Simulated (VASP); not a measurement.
# ZrAl3 (I4/mmm) in VASP: single point with PBE

Aim: the single point of ZrAl3 with PBE.

Program: VASP 6.6.1. These are calculated values, not measurements. Logs are shortened: lines on timing, memory, paths and dates and some standing lists are left out, and cuts for length are marked.

## (1) The crystal as given

It takes space group I4/mmm (No. 139, tetragonal). Conventional cell: a = 3.995 Å, b = 3.995 Å, c = 17.245 Å, α = 90.00°, β = 90.00°, γ = 90.00°. Zr (site symmetry 4mm) has 12 Al at 2.83 to 3.02 Å as nearest neighbours. Al (site symmetry mmm) is surrounded by 8 Al at 2.82 to 2.94 Å and 4 Zr at 2.86 Å. Al (site symmetry -4m2) has 8 Al at 2.82 to 2.94 Å and 4 Zr at 3.02 Å as nearest neighbours. Around Al (site symmetry 4mm) lie 4 Zr at 2.83 Å and 8 Al at 2.94 Å.

The cell comes from a database or a generator and needn't be the stable form of this composition.

## (2) Single point, PBE

The input, INCAR:

```
SYSTEM = ZrAl3
PREC     = Accurate       ! precision mode
ENCUT    = 520            ! plane-wave cutoff, eV
EDIFF    = 1E-6           ! SCF threshold, eV
ISMEAR   = 0              ! smearing method
SIGMA    = 0.1            ! smearing width, eV
LREAL    = .FALSE.        ! projectors in reciprocal space
LASPH    = .TRUE.         ! aspherical terms in the spheres
NELM     = 100            ! most SCF steps
ALGO     = Fast           ! electronic algorithm
ISIF     = 2              ! what is computed and relaxed
LWAVE    = .FALSE.        ! write WAVECAR
LCHARG   = .FALSE.        ! write CHGCAR
GGA      = PE             ! functional
NBANDS   = 31             ! bands
```

The input, KPOINTS:

```
regular mesh
0
G
  6 6 6
  0 0 0
```

The input, POSCAR:

```
ZrAl3
1.0
   -1.9975322500      1.9975322500      8.6227359800
    1.9975322500     -1.9975322500      8.6227359800
    1.9975322500      1.9975322500     -8.6227359800
Zr Al
2 6
Direct
    0.1187920500      0.1187920500      0.0000000000
    0.8812079400      0.8812079400      0.0000000000
    0.0000000000      0.5000000000      0.5000000000
    0.5000000000      0.0000000000      0.5000000000
    0.2500000000      0.7500000000      0.5000000000
    0.7500000000      0.2500000000      0.5000000000
    0.3747144900      0.3747144900      0.0000000000
    0.6252855100      0.6252855100      0.0000000000
```

Potentials or basis: VASP PAW PBE potentials, release 64 (Zr_sv, Al).

Run with:

```console
$ cat potpaw_PBE.64/Zr_sv/POTCAR potpaw_PBE.64/Al/POTCAR > POTCAR
$ mpirun -np 1 vasp_std > vasp.out
```

OUTCAR:

```text
SYSTEM = ZrAl3
   PREC = Accurate
   ENCUT = 520
   EDIFF = 1E-6
   ISMEAR = 0
   LREAL = .FALSE.
   LASPH = .TRUE.
   NELM = 100
   ISIF = 2
   GGA = PE

 ion  position               nearest neighbor table
   1  0.119  0.119  0.000-   8 2.83   8 2.83   8 2.83   8 2.83   4 2.86   3 2.86   3 2.86   4 2.86
                             6 3.02   5 3.02   6 3.02   5 3.02
   2  0.881  0.881  0.000-   7 2.83   7 2.83   7 2.83   7 2.83   4 2.86   3 2.86   4 2.86   3 2.86
                             6 3.02   6 3.02   5 3.02   5 3.02
   3  0.000  0.500  0.500-   4 2.82   4 2.82   4 2.82   4 2.82   1 2.86   1 2.86   2 2.86   2 2.86
                             7 2.94   8 2.94   7 2.94   8 2.94
   4  0.500  0.000  0.500-   3 2.82   3 2.82   3 2.82   3 2.82   1 2.86   1 2.86   2 2.86   2 2.86
                             7 2.94   8 2.94   7 2.94   8 2.94
   5  0.250  0.750  0.500-   6 2.82   6 2.82   6 2.82   6 2.82   7 2.94   8 2.94   8 2.94   7 2.94
                             2 3.02   2 3.02   1 3.02   1 3.02
   6  0.750  0.250  0.500-   5 2.82   5 2.82   5 2.82   5 2.82   7 2.94   8 2.94   8 2.94   7 2.94
                             2 3.02   2 3.02   1 3.02   1 3.02
   7  0.375  0.375  0.000-   2 2.83   2 2.83   2 2.83   2 2.83   6 2.94   5 2.94   5 2.94   6 2.94
                             3 2.94   4 2.94   4 2.94   3 2.94
   8  0.625  0.625  0.000-   1 2.83   1 2.83   1 2.83   1 2.83   6 2.94   6 2.94   5 2.94   5 2.94
                             4 2.94   3 2.94   3 2.94   4 2.94

  LATTYP: Found a body centered tetragonal cell.
 ALAT       =     3.9950645000
 C/A-ratio  =     4.3166942511

  Lattice vectors:

 A1 = (  -1.9975322500,   1.9975322500,   8.6227359800)
 A2 = (   1.9975322500,  -1.9975322500,   8.6227359800)
 A3 = (   1.9975322500,   1.9975322500,  -8.6227359800)

Analysis of symmetry for initial positions (statically):
=====================================================================
 Subroutine PRICEL returns:
 Original cell was already a primitive cell.

 Routine SETGRP: Setting up the symmetry group for a
 body centered tetragonal supercell.

 Subroutine GETGRP returns: Found 16 space group operations
 (whereof 16 operations were pure point group operations)
 out of a pool of 16 trial point group operations.

The static configuration has the point symmetry D_4h.

Analysis of symmetry for dynamics (positions and initial velocities):
=====================================================================
 Subroutine PRICEL returns:
 Original cell was already a primitive cell.

 Routine SETGRP: Setting up the symmetry group for a
 body centered tetragonal supercell.

 Subroutine GETGRP returns: Found 16 space group operations
 (whereof 16 operations were pure point group operations)
 out of a pool of 16 trial point group operations.

The dynamic configuration has the point symmetry D_4h.

 Subroutine INISYM returns: Found 16 space group operations
 (whereof 16 operations are pure point group operations),
 and found     1 'primitive' translations

----------------------------------------------------------------------------------------

                                     Primitive cell

  volume of cell :     137.6235

  direct lattice vectors                    reciprocal lattice vectors
    -1.997532250  1.997532250  8.622735980     0.000000000  0.250308850  0.057986236
     1.997532250 -1.997532250  8.622735980     0.250308850  0.000000000  0.057986236
     1.997532250  1.997532250 -8.622735980     0.250308850  0.250308850  0.000000000

  length of vectors
     9.073689765  9.073689765  9.073689765     0.256937587  0.256937587  0.353990170

  position of ions in fractional coordinates (direct lattice)
     0.118792050  0.118792050  0.000000000
     0.881207940  0.881207940  0.000000000
     0.000000000  0.500000000  0.500000000
     0.500000000  0.000000000  0.500000000
     0.250000000  0.750000000  0.500000000
     0.750000000  0.250000000  0.500000000
     0.374714490  0.374714490  0.000000000
     0.625285510  0.625285510  0.000000000

  ion indices of the primitive-cell ions
   primitive index   ion index
                 1           1
                 2           2
                 3           3
                 4           4
                 5           5
                 6           6
                 7           7
                 8           8

----------------------------------------------------------------------------------------

 KPOINTS: regular mesh

Automatic generation of k-mesh.
 Grid dimensions read from file:
 generate k-points for:    6    6    6

 Generating k-lattice:

  Cartesian coordinates                     Fractional coordinates (reciprocal lattice)
     0.000000000  0.041718142  0.009664373     0.166666667  0.000000000  0.000000000
     0.041718142  0.000000000  0.009664373     0.000000000  0.166666667  0.000000000
     0.041718142  0.041718142  0.000000000     0.000000000  0.000000000  0.166666667

  Length of vectors
     0.042822931  0.042822931  0.058998362

  Shift w.r.t. Gamma in fractional coordinates (k-lattice)
     0.000000000  0.000000000  0.000000000

 Subroutine IBZKPT returns following result:
 ===========================================

 Found     30 irreducible k-points:

 Following reciprocal coordinates:
            Coordinates               Weight
  0.000000  0.000000  0.000000      1.000000
  0.166667  0.000000  0.000000      8.000000
  0.333333  0.000000 -0.000000      8.000000
  0.500000  0.000000  0.000000      4.000000
  0.166667  0.166667  0.000000      8.000000
  0.333333  0.166667  0.000000     16.000000
[... 16 lines left out ...]
 -0.333333 -0.333333  0.166667      8.000000
 -0.166667 -0.333333  0.166667      8.000000
 [... further k-points ...]
   k-points           NKPTS =     30   k-points in BZ     NKDIM =     30   number of bands    NBANDS=     31
   number of dos      NEDOS =    301   number of ions     NIONS =      8
   total plane-waves  NPLWV = 343000
   dimension x,y,z NGX =    70 NGY =   70 NGZ =   70
   dimension x,y,z NGXF=   140 NGYF=  140 NGZF=  140
   ions per type =               2   6
   NGX,Y,Z   is equivalent  to a cutoff of  12.83, 12.83, 12.83 a.u.
   NGXF,Y,Z  is equivalent  to a cutoff of  25.65, 25.65, 25.65 a.u.
 SYSTEM =  ZrAl3
   PREC   = accura    normal or accurate (medium, high low for compatibility)
   ISTART =      0    job   : 0-new  1-cont  2-samecut
   ICHARG =      2    charge: 1-file 2-atom 10-const
   ISPIN  =      1    spin polarized calculation?
   LNONCOLLINEAR =      F non collinear calculations
   LSORBIT =      F    spin-orbit coupling
   LASPH  =      T    aspherical Exc in radial PAW
   ENCUT  =  520.0 eV  38.22 Ry    6.18 a.u.  16.87 16.87 16.87*2*pi/ulx,y,z
   NELM   =    100;   NELMIN=  2; NELMDL= -5     # of ELM steps
   EDIFF  = 0.1E-05   stopping-criterion for ELM
   LREAL  =      F    real-space projection
   EDIFFG = 0.1E-04   stopping-criterion for IOM
   NSW    =      0    number of steps for IOM
   IBRION =     -1    ionic relax: 0-MD 1-quasi-New 2-CG
   NFREE  =      0    steps in history (QN), initial steepest desc. (CG)
   ISIF   =      2    stress and relaxation
   ISYM   =      2    0-nonsym 1-usesym 2-fastsym
   POTIM  = 0.5000    time-step for ionic-motion
   TEBEG  =    0.0;   TEEND  =   0.0 temperature during run
   PSTRESS=    0.0 pullay stress
   NELECT =      42.0000    total number of electrons
   NUPDOWN=      -1.0000    fix difference up-down
   EMIN   =  10.00;   EMAX   =-10.00  energy-range for DOS
   EFERMI =   0.00;   METHOD = LEGACY
   ISMEAR =     0;   SIGMA  =   0.10  broadening in eV -4-tet -1-fermi 0-gaus
   EFERMI_NEDOS =   21; number of points for ismear=-14 and -15
   IALGO  =     68    algorithm
   IMIX   =      4    mixing-type and parameters
     AMIX     =   0.40;   BMIX     =  1.00
     AMIX_MAG =   1.60;   BMIX_MAG =  1.00
  volume/ion in A,a.u.               =      17.20       116.09
  Fermi-wavevector in a.u.,A,eV,Ry     =   1.102200  2.082856 16.528965  1.214845
  Thomas-Fermi vector in A             =   2.238639
   LORBIT       =      0    0 simple, 1 ext, 2 COOP (PROOUT), +10 PAW based schemes
   GGA     = PE    functional components
   LHFCALC =     F    Hartree Fock is set to
   AEXX    =    0.0000 exact exchange contribution
   IVDW    =     0    specifies the selected vdW correction
   LEPSILON=     F    determine dielectric tensor
   LRPA    =     F    only Hartree local field effects (RPA)
 non-spin polarized calculation
 RMM-DIIS sequential band-by-band and
 Gauss-broadening in eV      SIGMA  =   0.10
  energy-cutoff  :      520.00
  volume of cell :      137.62
 maximum number of plane-waves:      3768
 NGX is ok and might be reduce to    70
   NGX = 33   NGY = 33   NGZ = 33

 number of electron      42.0000000 magnetization

 Free energy of the ion-electron system (eV)
  ---------------------------------------------------
  ext. energy  EPLUGINS =         0.00000000
  ---------------------------------------------------
  free energy    TOTEN  =       -43.41150794 eV

  energy without entropy =      -43.40492008  energy(sigma->0) =      -43.40821401

 E-fermi :   8.7901     XC(G=0): -10.6912

 val. band max:        8.7415166552   @ k =   0.5000   0.5000   0.3333
 cond. band min:       8.8186090288   @ k =  -0.1667  -0.1667   0.1667
 fundamental gap:      0.0770923735
 Fermi energy:         8.7901433638

 k-point     1 :       0.0000    0.0000    0.0000
  band No.  band energies     occupation
      1     -39.7135      2.00000
      2     -39.7122      2.00000
      3     -17.8663      2.00000
      4     -17.8280      2.00000
      5     -17.8280      2.00000
      6     -17.8260      2.00000
[... 23 lines left out ...]
     30      11.9683      0.00000
     31      13.5607      0.00000

 k-point     2 :       0.1667    0.0000    0.0000
  band No.  band energies     occupation
      1     -39.7127      2.00000
      2     -39.7114      2.00000
      3     -17.8631      2.00000
      4     -17.8489      2.00000
      5     -17.8460      2.00000
      6     -17.8264      2.00000
[... 740 lines left out ...]
 k-point    24 :      -0.1667   -0.3333    0.1667
  band No.  band energies     occupation
      1     -39.7127      2.00000
      2     -39.7115      2.00000
      3     -17.8614      2.00000
      4     -17.8490      2.00000
      5     -17.8458      2.00000
      6     -17.8266      2.00000
[... 23 lines left out ...]
     30      12.3387      0.00000
     31      13.0695      0.00000

 [... further k-points ...]
[... 5 lines left out ...]
  --------------------------------------------------------------------------------------
  -------------------------------------------------------------------------------------
  Total        1.3885156      1.3885156      1.3519051      0.0000000      0.0000000      0.0000000
  in kB       16.1647375     16.1647375     15.7385274      0.0000000      0.0000000      0.0000000
  external PRESSURE =      16.0226675 kB  Pullay stress =       0.0000000 kB

 VOLUME and BASIS-vectors are now :
 -----------------------------------------------------------------------------
  energy-cutoff  :      520.00
  volume of cell :      137.62
      direct lattice vectors                 reciprocal lattice vectors
    -1.997532250  1.997532250  8.622735980     0.000000000  0.250308850  0.057986236
     1.997532250 -1.997532250  8.622735980     0.250308850  0.000000000  0.057986236
     1.997532250  1.997532250 -8.622735980     0.250308850  0.250308850  0.000000000

 POSITION                                       TOTAL-FORCE (eV/Angst)
 -----------------------------------------------------------------------------------
      0.00000      0.00000      2.04862        -0.000000     -0.000000     -0.064660
      0.00000      0.00000     15.19685         0.000000      0.000000      0.064660
      1.99753      0.00000      0.00000        -0.000000     -0.000000     -0.000000
      0.00000      1.99753      0.00000        -0.000000     -0.000000     -0.000000
      1.99753      0.00000      4.31137        -0.000000     -0.000000     -0.000000
      0.00000      1.99753      4.31137        -0.000000     -0.000000     -0.000000
      0.00000      0.00000      6.46213        -0.000000     -0.000000     -0.010146
      0.00000      0.00000     10.78334        -0.000000     -0.000000      0.010146
 -----------------------------------------------------------------------------------
    total drift:                               -0.000000     -0.000000      0.000324

  FREE ENERGIE OF THE ION-ELECTRON SYSTEM (eV)
  ---------------------------------------------------
  free  energy   TOTEN  =       -43.4115079420 eV

  energy  without entropy=      -43.4049200844  energy(sigma->0) =      -43.40821401
```

It took 18 min on 1 thread of AMD EPYC 7R13 (Zen 3), shared host; peak memory 0.69 GiB.

What came out:

```
Free energy            : -43.4115 eV
Pressure               : 1.6 GPa
Largest force          : 0.065 eV/Å
Band gap on the k mesh : none (metal or under the smearing width)
```

Forces in eV/Å, atoms in the order of the input:
```
Zr   0.000  0.000 -0.065
Zr   0.000  0.000  0.065
Al   0.000  0.000  0.000
Al   0.000  0.000  0.000
Al   0.000  0.000  0.000
Al   0.000  0.000  0.000
Al   0.000  0.000 -0.010
Al   0.000  0.000  0.010
```

Levels at points of the mesh, in eV from the Fermi level:
| k point | band 18 | band 19 | band 20 | band 21 | band 22 | band 23 | band 24 | band 25 |
| --- | --- | --- | --- | --- | --- | --- | --- | --- |
| (0.00, 0.00, 0.00) | -1.53 | -1.53 | 0.13 | 0.80 | 0.95 | 0.95 | 1.07 | 1.17 |
| (0.50, 0.00, 0.00) | -1.49 | -1.37 | -0.71 | 0.31 | 1.09 | 1.61 | 1.90 | 2.00 |
| (0.50, 0.50, 0.00) | -2.50 | -2.18 | -1.97 | -1.52 | -0.83 | 0.86 | 2.12 | 2.22 |
| (0.50, 0.50, 0.50) | -1.27 | -1.27 | 0.23 | 0.59 | 0.59 | 0.88 | 0.98 | 1.02 |

Caveat: the k mesh is coarse (spacing up to 0.37 Å⁻¹), so the values aren't converged.
